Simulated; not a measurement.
Structure: a 3-atom cell of ZnCl2 started from a crystallographic database, at its r2SCAN+rVV10 minimum. Zn is surrounded by 6 Cl at 2.45 Å; Cl is surrounded by 3 Zn at 2.45 Å.

Space group R-3m:H (No. 166). a = 3.535 Å, b = 3.535 Å, c = 17.427 Å, α = 90.00°, β = 90.00°, γ = 120.00°

| atom | site | symmetry | x | y | z |
| --- | --- | --- | --- | --- | --- |
| Zn | 3a | -3m | 0.0000 | 0.0000 | 0.0000 |
| Cl | 6c | 3m | 0.3333 | 0.6667 | 0.9218 |

3 runs of a plane-wave code on this cell differ in the functional (and in the settings that go with it). Levels are in eV from each run's valence top; v1 is the last filled band, c1 the first empty one.

Run A, mean stress +1.5 GPa (compression positive):
```
point     v4     v3     v2     v1    c1     c2
    Γ  -0.40  -0.20  -0.13  -0.13  6.83   8.96
    T  -0.50  -0.50  -0.04  -0.04  7.98   9.10
   H₂  -2.80  -2.27  -0.62  -0.55  8.16  10.77
    L  -1.91  -1.70  -0.84  -0.33  7.65  10.16
   S₀  -2.97  -2.31  -0.62  -0.56  8.18  10.97
    F  -1.85  -1.58  -0.11  -0.11  6.97   9.46
```

Run B, mean stress +0.9 GPa (compression positive):
```
point     v4     v3     v2     v1    c1    c2
    Γ  -0.48  -0.25  -0.09  -0.09  5.03  7.21
    T  -0.57  -0.57  -0.01  -0.01  6.06  7.37
   H₂  -2.58  -2.17  -0.55  -0.48  6.09  8.90
    L  -1.84  -1.68  -0.73  -0.28  5.62  8.32
   S₀  -2.71  -2.21  -0.55  -0.50  6.11  9.07
    F  -1.82  -1.54  -0.09  -0.07  4.99  7.70
```

Run C, mean stress +0.5 GPa (compression positive):
```
point     v4     v3     v2     v1    c1     c2
    Γ  -0.40  -0.19  -0.13  -0.13  7.03   9.14
    T  -0.50  -0.50  -0.04  -0.04  8.17   9.30
   H₂  -2.80  -2.26  -0.62  -0.55  8.30  10.90
    L  -1.91  -1.70  -0.85  -0.33  7.78  10.31
   S₀  -2.97  -2.31  -0.62  -0.56  8.32  11.10
    F  -1.85  -1.58  -0.11  -0.11  7.08   9.64
```

Task: Match the runs to r2SCAN, DDH-PBE0, r2SCAN0.

Result: A is DDH-PBE0, B is r2SCAN, C is r2SCAN0. In order of the gap: r2SCAN 4.99, DDH-PBE0 6.83, r2SCAN0 7.03 eV.

Spin-unpolarised throughout; all numbers are computed.

The program warns that its thresholds are loose for a hybrid's stress.

Cost: 7 timed runs behind this (inputs of 3 atoms) needed 3.6 s to 6.4 min of wall time each (median 37 s), on 2 threads (processor not recorded). Of these: PBE band structure, 3.6 s; r2SCAN single point, 6.5 s; r2SCAN+rVV10 relaxation, 37 s; r2SCAN0 single point, 6.4 min. Launch command: `dft run input.yaml --threads 2 --pin off --max-ram 2211MiB --backend cpu --events-out ev --progress --plain --runs-dir out`. The times give a sense of scale, and aren't a controlled comparison. The program was a development build.
